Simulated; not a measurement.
YZn:

```xyz
2
Lattice="0.0000 2.9630 2.9630 2.9630 0.0000 2.9630 2.9630 2.9630 0.0000" Properties=species:S:1:pos:R:3 pbc="T T T"
Y     0.0000    0.0000    0.0000
Zn    2.9630    2.9630    2.9630
```

The cell comes from a database or a generator and needn't be the stable form of this composition.

Base run:

- Program: an electronic-structure code
- Functional: PBEsol
- Potentials or basis: all-electron LAPW, scalar-relativistic
- Cutoff: 197 eV (chosen from the basis error)
- Basis error allowed: 0.001 eV/atom
- k mesh: 8 × 8 × 8
- Occupations: gaussian, width 0.02 eV
- Spin: no spin polarisation

Its results: band gap on the k mesh none (metal or under the smearing width); pressure -2.6 GPa.

The run is repeated on the same cell with these changes: functional from PBEsol to PBE; occupations from gaussian, width 0.02 eV to gaussian, width 0.1 eV. What comes out?

Band gap on the k mesh none (metal or under the smearing width); pressure -0.2 GPa.

Wall time of the runs with 2 atoms in the input: PBEsol single point, 7.5 s; PBE single point, 8.5 s. They ran on one thread of Arm Neoverse V1. The times give a sense of scale, and aren't a controlled comparison. The hosts were shared, and the program was a development build.
